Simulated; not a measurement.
## SCF settings study, Fe$_{2}$O$_{3}$

The cell (10 atoms) is Fe$_{2}$O$_{3}$ in the coordinates of a database entry, unrelaxed (space group R-3c). Forces or pressure are large there, so the entry is far from the computed equilibrium and may be faulty or of a sample under other conditions, or the chosen U doesn't suit it. Source: COD entry 1546383, which need not be the ambient phase.

```
O Fe
1.0
     2.51500    1.45204    4.58333
    -2.51500    1.45204    4.58333
     0.00000   -2.90407    4.58333
O Fe
6 4
Direct
  0.75000 0.10600 0.39400
  0.39400 0.75000 0.10600
  0.10600 0.39400 0.75000
  0.25000 0.89400 0.60600
  0.60600 0.25000 0.89400
  0.89400 0.60600 0.25000
  0.85270 0.85270 0.85270
  0.64730 0.64730 0.64730
  0.14730 0.14730 0.14730
  0.35270 0.35270 0.35270
```

Atoms are numbered from 1 in the order listed.

The calculation used DFT, PBE+U, PAW, plane waves, scalar-relativistic in a development build ahead of 0.2.0.

```
Hubbard term (Dudarev form) : U − J = 3.6 eV on Fe d, on Löwdin-orthonormalised all-electron atomic orbitals
Plane-wave cutoff           : 420 eV
k-point mesh                : 4×4×4 (Γ-centred)
Occupations                 : Fermi–Dirac smearing, 0.05 eV
Spin                        : collinear, starting moments Fe7 4.00, Fe8 4.00, Fe9 4.00, Fe10 4.00 μB
```

Moments by site are taken inside atomic spheres; the rest lies between them.

The starting density is a sum of atomic densities. β is the mixing step of the charge; the magnetisation has a step of its own, which the program sets unless it is named.

A static U favours moments and orbital order; the result depends on U and need not be the measured state. Only one magnetic start was run, with no search, so the state need not be the lowest.

Command:
```sh
dft run input.yaml --threads 2 --pin off --max-ram 5120MiB --backend cpu --events-out ev --progress --plain --runs-dir out
```

Machine: 2 threads of Intel(R) Xeon(R) Platinum 8375C CPU @ 2.90GHz (Ice Lake) (shared host).

One run per row. The search for lower states is off throughout, and rows that name a mixer don't switch to direct minimisation unless they say so. “A, then B” is a new run with the settings A changed by B. Counts include iterations that the program adds to test a close or to solve more bands, and some failed runs stop two short of their limit.

| settings | iteration limit | outcome | wall time (s) | result against the default run |
| --- | --- | --- | --- | --- |
| default SCF settings | default | converged in 12 iterations | 8.1 | reference |
| Broyden, β 0.7, preconditioner local Kerker | 60 | converged in 15 iterations | 8.8 | the same free energy |
| Broyden, β 0.5, preconditioner Kerker scaled by the density of states | 60 | converged in 15 iterations | 8.6 | the same free energy |
| iteration limit 10 | 10 | not converged after 10 iterations | 5.8 | cut off early |
| iteration limit 10, then iteration limit raised to 200 | 200 | converged in 12 iterations | 8.1 | the same free energy |
| linear mixing, β 0.2, no preconditioner | 60 | converged in 48 iterations | 18 | the same free energy |
| Anderson, β 1.2, history 8 | 60 | input refused | 0.03 | invalid value for `scf.mixing.beta`: must be finite and in (0, 1]; got 1.2 |
| Anderson, β 1.2, history 8, then β lowered to 0.3 | 60 | converged in 18 iterations | 9.7 | the same free energy |
| cutoff 600 eV | default | converged in 12 iterations | 11 | free energy shifted by -5.6 meV/atom, forces change by up to 0.005 eV/Å |
| Fermi–Dirac width 0.003 eV, no switch to direct minimisation | 60 | converged in 12 iterations | 8.3 | free energy unchanged, zero-width estimate shifted by -0.1 meV/atom, forces change by up to 0.001 eV/Å |
| cutoff 180 eV | 60 | converged in 43 iterations | 20 | free energy shifted by +18405 meV/atom, so these numbers say nothing of the material, forces change by up to 8.262 eV/Å, pressure 50.4 GPa against 23.4, moments Fe7 3.00, Fe8 3.00, Fe9 3.00, Fe10 3.00 μB against O1 0.42, O2 0.42, O3 0.42, O4 0.42, O5 0.42, O6 0.42, Fe7 3.75, Fe8 3.75, Fe9 3.75, Fe10 3.75 |
| 2 bands beyond the filled ones | 60 | input refused | 0.08 | inconsistent input (scf.n_extra_bands): n_bands = 52 cannot host the net starting moment ∣Σ_I m_I∣ = 16.0000 μB: [...] |
| 2 bands beyond the filled ones, then 12 bands beyond the filled ones | 60 | converged in 12 iterations | 6.4 | the same free energy |
| linear mixing, β 0.9, no preconditioner | 60 | not converged after 60 iterations | 160 | cycles |

With the default settings (MSR1 mixing, preconditioner Kerker) the run converges, ferromagnetic, site moments O1 0.42, O2 0.42, O3 0.42, O4 0.42, O5 0.42, O6 0.42, Fe7 3.75, Fe8 3.75, Fe9 3.75, Fe10 3.75 μB, total 19.99 μB per cell, a gap of 0.32 eV on the k-mesh. At the default threshold and band count the same state takes 12 iterations at best (“default SCF settings”) and 48 at worst (“linear mixing, β 0.2, no preconditioner”). 4 of 14 runs gave no result.
